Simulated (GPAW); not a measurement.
# TbO2 (Fm-3m) in GPAW: a series of runs

Aim: see how the results for TbO2 move with the level of theory and the settings. Levels: PBE+D3, r2SCAN, mBEEF. Tasks: equation of state, band structure.

Everything below comes from runs of GPAW 26.7.0. Logs are shortened: lines on timing, memory, paths and dates and some standing lists are left out, and cuts for length are marked. The log counts tension as positive stress, the text compression.

**The experiment to reproduce.**

“Strengths of covalent bonds in LnO2 determined from O K-edge XANES spectra using a Hubbard model”, 2023, pmc:10646950 reports, for a powder of TbO2: band gap 2 ± 0.05 eV (optical).

The results are compared with them further down.

## 1. The structure

It takes space group Fm-3m (No. 225, cubic). The conventional cell has a = 5.220 Å, b = 5.220 Å, c = 5.220 Å, α = 90.00°, β = 90.00°, γ = 90.00°. Around Tb (site symmetry m-3m) lie 8 O at 2.26 Å. O (site symmetry -43m) has 4 Tb at 2.26 Å as nearest neighbours.

## 2. Equation of state, PBE+D3, collinear spin, ferromagnetic start

The input, run.py:

```python
from ase import Atoms
from ase.calculators.mixing import SumCalculator
from ase.eos import EquationOfState
from ase.io import Trajectory
from ase.units import GPa
from dftd3.ase import DFTD3
from gpaw import GPAW, PW

atoms = Atoms(['Tb', 'O', 'O'],
              cell=[[0.0, 2.61, 2.61],
                    [2.61, 0.0, 2.61],
                    [2.61, 2.61, 0.0]],
              scaled_positions=[[0.0, 0.0, 0.0],
                                [0.75, 0.75, 0.75],
                                [0.25, 0.25, 0.25]],
              pbc=True)
atoms.set_initial_magnetic_moments([6.0, 0.0, 0.0])

traj = Trajectory('eos.traj', 'w')
volumes, energies = [], []
for x in [0.94, 0.96, 0.98, 1.0, 1.02, 1.04, 1.06]:
    a = atoms.copy()
    a.set_cell(atoms.cell * x**(1 / 3), scale_atoms=True)
    calc = GPAW(mode=PW(800),
                xc='PBE',
                kpts={'size': (6, 6, 6), 'gamma': True},
                occupations={'name': 'fermi-dirac', 'width': 0.05},
                nbands=31,
                convergence={'density': 1e-05, 'energy': 1e-05},
                maxiter=150,
                txt=f'eos-{x:.2f}.txt')
    a.calc = SumCalculator([calc, DFTD3(method='pbe', damping='d3zero')])
    energies.append(a.get_potential_energy())
    volumes.append(a.get_volume())
    p = -a.get_stress()[:3].mean() / GPa
    calc.write(f'eos-{x:.2f}.gpw')
    traj.write(a)
    print(f'{x:.2f} {volumes[-1]:10.4f} A^3 {energies[-1]:14.6f} eV {p:9.3f} GPa', flush=True)

v0, e0, B = EquationOfState(volumes, energies, eos='birchmurnaghan').fit()
print(f'V0 = {v0:.4f} A^3, E0 = {e0:.6f} eV, B0 = {B / GPa:.2f} GPa')
```

Potentials or basis: GPAW PAW data sets (gpaw-data 1.2.1), pw.

Started as:

```
$ OMP_NUM_THREADS=1 python run.py
```

The program printed:

```text
__  _  _
 | _ |_)|_||  |
 |__||  | ||/\| - 26.7.0

Input parameters:
  mode=PW(ecut=800.0),
  convergence={'density': 1e-05, 'energy': 1e-05},
  kpts=MonkhorstPack(size=(6, 6, 6), gamma=True),
  maxiter=150,
  nbands=31,
  occupations=Occupations(name='fermi-dirac', width=0.05),
  xc=XC(name='PBE')

Diagonalizing LCAO Hamiltonian
Converting LCAO to pw mode

                   O

           O

       Tb

Atoms  # Å, Bohr magnetons
|   | symbol |        x |        y |        z |    initial magnetic moments |
|---|--------|----------|----------|----------|-----------------------------|
| 0 |     Tb | 0.000000 | 0.000000 | 0.000000 | ( 0.0000,  0.0000,  6.0000) |
| 1 |      O | 3.835080 | 3.835080 | 3.835080 | ( 0.0000,  0.0000,  0.0000) |
| 2 |      O | 1.278360 | 1.278360 | 1.278360 | ( 0.0000,  0.0000,  0.0000) |

Unit cell  # Å
| periodic |        x |        y |        z |  lengths |    angles |
|----------|----------|----------|----------|----------|-----------|
|      yes | 0.000000 | 2.556720 | 2.556720 | 3.615748 | 60.000000 |
|      yes | 2.556720 | 0.000000 | 2.556720 | 3.615748 | 60.000000 |
|      yes | 2.556720 | 2.556720 | 0.000000 | 3.615748 | 60.000000 |

Number of symmetries: 48
Symmetry operations  # r_c * U_cc + t_c -> r_c
|    | kind |            matrix            |
|----|------|------------------------------|
|  0 |  σ   |  1, 0, 0,  1, 0,-1,  1,-1, 0 |
|  1 |  C2  |  1, 0, 0,  1,-1, 0,  1, 0,-1 |
|  2 |  E   |  1, 0, 0,  0, 1, 0,  0, 0, 1 |
|  3 |  σ   |  1, 0, 0,  0, 0, 1,  0, 1, 0 |
|  4 |  C4  |  1, 0,-1,  1, 0, 0,  1,-1, 0 |
|  5 |  S6  |  1, 0,-1,  1,-1, 0,  1, 0, 0 |
|  6 |  σ   |  1, 0,-1,  0, 1,-1,  0, 0,-1 |
|  7 |  C3  |  1, 0,-1,  0, 0,-1,  0, 1,-1 |
|  8 |  S6  |  1,-1, 0,  1, 0, 0,  1, 0,-1 |
|  9 |  C4  |  1,-1, 0,  1, 0,-1,  1, 0, 0 |
| 10 |  C3  |  1,-1, 0,  0,-1, 1,  0,-1, 0 |
| 11 |  σ   |  1,-1, 0,  0,-1, 0,  0,-1, 1 |
| 12 |  σ   |  0, 1, 0,  1, 0, 0,  0, 0, 1 |
| 13 |  C4  |  0, 1, 0,  0, 1,-1, -1, 1, 0 |
| 14 |  C3  |  0, 1, 0,  0, 0, 1,  1, 0, 0 |
| 15 |  S6  |  0, 1, 0, -1, 1, 0,  0, 1,-1 |
| 16 |  C2  |  0, 1,-1,  1, 0,-1,  0, 0,-1 |
| 17 |  σ   |  0, 1,-1,  0, 1, 0, -1, 1, 0 |
| 18 |  S4  |  0, 1,-1,  0, 0,-1,  1, 0,-1 |
| 19 |  C4  |  0, 1,-1, -1, 1, 0,  0, 1, 0 |
| 20 |  C3  |  0, 0, 1,  1, 0, 0,  0, 1, 0 |
| 21 |  σ   |  0, 0, 1,  0, 1, 0,  1, 0, 0 |
| 22 |  S6  |  0, 0, 1,  0,-1, 1, -1, 0, 1 |
| 23 |  C4  |  0, 0, 1, -1, 0, 1,  0,-1, 1 |
| 24 |  S4  |  0, 0,-1,  1, 0,-1,  0, 1,-1 |
| 25 |  C3  |  0, 0,-1,  0, 1,-1,  1, 0,-1 |
| 26 |  C2  |  0, 0,-1,  0,-1, 0, -1, 0, 0 |
| 27 |  S6  |  0, 0,-1, -1, 0, 0,  0,-1, 0 |
| 28 |  S4  |  0,-1, 1,  1,-1, 0,  0,-1, 0 |
| 29 |  C4  |  0,-1, 1,  0, 0, 1, -1, 0, 1 |
| 30 |  C2  |  0,-1, 1,  0,-1, 0,  1,-1, 0 |
| 31 |  σ   |  0,-1, 1, -1, 0, 1,  0, 0, 1 |
| 32 |  C3  |  0,-1, 0,  1,-1, 0,  0,-1, 1 |
| 33 |  S6  |  0,-1, 0,  0, 0,-1, -1, 0, 0 |
| 34 |  S4  |  0,-1, 0,  0,-1, 1,  1,-1, 0 |
| 35 |  C2  |  0,-1, 0, -1, 0, 0,  0, 0,-1 |
| 36 |  C2  | -1, 1, 0,  0, 1, 0,  0, 1,-1 |
| 37 |  S6  | -1, 1, 0,  0, 1,-1,  0, 1, 0 |
| 38 |  S4  | -1, 1, 0, -1, 0, 1, -1, 0, 0 |
| 39 |  C3  | -1, 1, 0, -1, 0, 0, -1, 0, 1 |
| 40 |  S6  | -1, 0, 1,  0, 0, 1,  0,-1, 1 |
| 41 |  C2  | -1, 0, 1,  0,-1, 1,  0, 0, 1 |
| 42 |  C3  | -1, 0, 1, -1, 1, 0, -1, 0, 0 |
| 43 |  S4  | -1, 0, 1, -1, 0, 0, -1, 1, 0 |
| 44 |  C2  | -1, 0, 0,  0, 0,-1,  0,-1, 0 |
| 45 |  i   | -1, 0, 0,  0,-1, 0,  0, 0,-1 |
| 46 |  σ   | -1, 0, 0, -1, 1, 0, -1, 0, 1 |
| 47 |  C2  | -1, 0, 0, -1, 0, 1, -1, 1, 0 |

BZ-sampling:
  Number of BZ points: 216
  Number of IBZ points: 16

  Monkhorst-Pack size: [6, 6, 6]
  Monkhorst-Pack shift: [0.08333333333333333, 0.08333333333333333, 0.08333333333333333]

K-points  # in reciprocal-cell coordinates
|     |                                coordinates |     weight |
|-----|--------------------------------------------|------------|
|   0 | (  0.00000000,   0.00000000,   0.00000000) | 0.00462963 |
|   1 | (  0.16666667,   0.16666667,   0.00000000) | 0.02777778 |
|   2 | (  0.16666667,   0.16666667,   0.16666667) | 0.03703704 |
|   3 | (  0.33333333,   0.16666667,   0.16666667) | 0.05555556 |
|   4 | (  0.33333333,   0.33333333,  -0.33333333) | 0.05555556 |
|   5 | (  0.33333333,   0.33333333,   0.00000000) | 0.02777778 |
|   6 | (  0.33333333,   0.33333333,   0.16666667) | 0.11111111 |
|   7 | (  0.33333333,   0.33333333,   0.33333333) | 0.03703704 |
|   8 | (  0.50000000,   0.33333333,  -0.33333333) | 0.11111111 |
|   9 | (  0.50000000,   0.33333333,  -0.16666667) | 0.05555556 |
| ... |                                            |            |
|  15 | (  0.50000000,   0.50000000,   0.50000000) | 0.01851852 |

Plane wave coefficients: 1759
Cutoff: 800.0 eV

Spin-components: 2 (collinear spins)
Bands:           31
Projectors:      18
Spin-degeneracy: 1
Datatype:        complex128

Parallelization:
  kpt:    1
  domain: 1
  band:   1

Density:
  Valence electrons: 31.0
  Components: 2
  Grid points: [24 24 24]
  Charge: 0.0  # |e|

Potential:
  Grid points: [24 24 24]

species:
  Tb:
    name:    Terbium
    Z:       65.0
    valence: 19
    core:    46
    charge:  0.0  # [|e|]
    compensation charges:
      type: gauss
      rc: 0.35  # [Å]
      lmax: 2
    cutoffs:
      filter: 1.17  # [Å]
      core: 1.82  # [Å]
    projectors
    | kind |    occ | energy [eV] | rcut [Å] |
    |------|--------|-------------|----------|
    |   5s |  2.000 |     -47.485 |    1.164 |
    |   6s |  2.000 |      -3.705 |    1.164 |
    |   5p |  6.000 |     -24.831 |    1.164 |
    |   6p |  0.000 |      -1.172 |    1.164 |
    |   5d |  0.000 |      -1.301 |    1.164 |
    |   4f |  9.000 |      -3.024 |    1.164 |
    |    d |        |      25.911 |    1.164 |
    |    f |        |      24.187 |    1.164 |

    Using partial waves for Tb as LCAO basis

  O:
    name:    Oxygen
    Z:       8.0
    valence: 6
    core:    2
    charge:  0.0  # [|e|]
    compensation charges:
      type: gauss
      rc: 0.21  # [Å]
      lmax: 2
    cutoffs:
      filter: 1.17  # [Å]
      core: 0.83  # [Å]
    projectors
    | kind |    occ | energy [eV] | rcut [Å] |
    |------|--------|-------------|----------|
    |   2s |  2.000 |     -23.961 |    0.688 |
    |   2p |  4.000 |      -9.029 |    0.598 |
    |    s |        |       3.251 |    0.688 |
    |    p |        |      18.182 |    0.598 |
    |    d |        |       0.000 |    0.619 |

    Using partial waves for O as LCAO basis

Reference energy: -322696.951219  # eV

eigensolver:
  PPCG
  Converge bands: occupied
  niter=2

density mixing:
  MSR1-Mixer
  Pratt-step length: 0.05
  Maximum mixing coefficient: 0.75
  Old densities: 10
  SVD Regularization: 0.005
  Good broyden scale: 1.0
  Trust region scale: 1.0
  Backstep threshold: 4.0
  History deletion threshold: 6.0
  Fourier metric: weight=20.0, sigma=0.015

occupation numbers:
  Fermi-Dirac:
    width: 0.0500  # eV

poisson solver:
  ecut: 6400.0  # eV

xc functional:
  name: PBE with 2 nearest neighbor stencil

convergence criteria:
- Maximum integral of absolute [dens]ity change: 1e-05 electrons / valence electron
- Maximum [total energy] change in last 3 cyles: 1e-05 eV / valence electron
- Maximum integral of absolute [eigenst]ate change: 4e-08 eV^2 / valence electron
maximum number of iterations: 150

SCF iterations
|iter     | |      energy | eigst |  dens |  magmom |
|---------|-|-------------|-------|-------|---------|
|iter:   1| |  -28.646860 | -0.12 |       |  +5.8265|
|iter:   2| |  -27.527638 | -1.99 | -0.75 |  +5.8851|
|iter:   3| |  -27.348313 | -1.44 | -0.81 |  +6.3685|
|iter:   4| |  -27.581333 | -1.38 | -0.72 |  +6.1150|
|iter:   5| |  -27.381393 | -2.39 | -0.96 |  +6.2482|
|iter:   6| |  -26.640703 | -2.01 | -1.09 |  +6.4402|
|iter:   7| |  -26.460713 | -2.62 | -1.37 |  +6.6037|
|iter:   8| |  -26.465649 | -4.08 | -1.74 |  +6.7592|
|iter:   9| |  -26.476658 | -3.64 | -2.06 |  +7.0433|
|iter:  10| |  -26.476912 | -5.70 | -2.61 |  +6.9991|
|iter:  11| |  -26.476805c| -5.73 | -2.93 |  +6.9854|
|iter:  12| |  -26.476903c| -6.45 | -3.13 |  +6.9877|
|iter:  13| |  -26.476907c| -7.93c| -3.84 |  +6.9863|
|iter:  14| |  -26.476908c| -7.59c| -4.35 |  +6.9859|
|iter:  15| |  -26.476909c| -8.34c| -4.98 |  +6.9858|
|iter:  16| |  -26.476909c| -8.92c| -5.46c|  +6.9857|

Converged in 16 steps
Energy contributions relative to reference atoms: (reference = -322696.951219)

Energy contributions:
  Kinetic:         -80.582725
  Coulomb:          69.176244
  Zero:              3.312358
  External:          0.000000
  Xc:              -18.381140
  Entropy:          -0.003291
  Spinorbit:         0.000000
  ----------------------------
  Free energy:     -26.478555
  Extrapolated:    -26.476909

dipole moment: (-28.364843, -28.364843, -28.364843)  # |e|*Ang

Total magnetic moment: (0.000000, 0.000000, 6.985737)

Local magnetic moments
|        x |        y |        z |
|----------|----------|----------|
| 0.000000 | 0.000000 | 6.251438 |  # Tb   0
| 0.000000 | 0.000000 | 0.216241 |  # O    1
| 0.000000 | 0.000000 | 0.216241 |  # O    2

Fermi level: 9.590
Eigenvalues  # (at kpt = [0.000, 0.000, 0.000])
| band index |      eig [eV] | occ [0-1] |      eig [eV] | occ [0-1] |
|------------|---------------|-----------|---------------|-----------|
|          0 |       -35.447 |     1.000 |       -32.708 |     1.000 |
|        ... |               |           |               |           |
|          8 |         4.424 |     1.000 |         4.898 |     1.000 |
|          9 |         4.726 |     1.000 |         8.457 |     1.000 |
|         10 |         4.726 |     1.000 |         8.457 |     1.000 |
|         11 |         4.726 |     1.000 |         8.457 |     1.000 |
|         12 |         4.922 |     1.000 |         9.934 |     0.001 |
|         13 |         4.922 |     1.000 |         9.934 |     0.001 |
|         14 |         4.922 |     1.000 |         9.934 |     0.001 |
|         15 |         5.233 |     1.000 |        10.267 |     0.000 |
|         16 |         9.128 |     1.000 |        10.991 |     0.000 |
|         17 |         9.128 |     1.000 |        10.991 |     0.000 |
|         18 |         9.128 |     1.000 |        10.991 |     0.000 |
|         19 |        15.152 |     0.000 |        15.820 |     0.000 |
|         20 |        15.152 |     0.000 |        15.820 |     0.000 |
|         21 |        16.427 |     0.000 |        16.733 |     0.000 |
|         22 |        21.982 |     0.000 |        23.051 |     0.000 |
|        ... |               |           |               |           |
|         30 |        36.136 |     0.000 |        36.790 |     0.000 |

Gap: 0.208 eV
Transition (v -> c):
  (s=0, k=12, n=18, [0.50, 0.50, 0.00]) -> (s=1, k=12, n=12, [0.50, 0.50, 0.00])
No difference between direct/indirect transitions

Stress tensor  # eV/Ang^3
|         x |         y |         z |
|-----------|-----------|-----------|
| -0.186338 |  0.000000 |  0.000000 |
|  0.000000 | -0.186338 | -0.000000 |
|  0.000000 | -0.000000 | -0.186338 |

# Writing to eos-0.94.gpw (mode='')
```

It took 13 min on 1 thread of Arm Neoverse N1, shared host; peak memory 0.4 GiB.

What came out:

* Equilibrium volume: 12.53 Å³/atom (rough: see the caveat)
* Bulk modulus: 168 GPa (rough)

Energy against volume, from the lowest point:
| volume (Å³/atom) | energy (meV/atom) |
| --- | --- |
| 11.142 | 100.97 |
| 11.379 | 66.73 |
| 11.616 | 40.47 |
| 11.853 | 21.39 |
| 12.090 | 8.71 |
| 12.327 | 1.73 |
| 12.564 | 0.00 |

Caveat: one-centre terms of the f shell are cut off; the magnetic or orbital state may not be the lowest; the minimum lies near or beyond the end of the volumes run; spin-orbit coupling is left out, which moves the levels of the heavy elements; without U or exact exchange the f levels are misplaced, which can shift volumes. The state reached can hang on the start; a lower one may exist.

(Continued in part 2 of 2.)
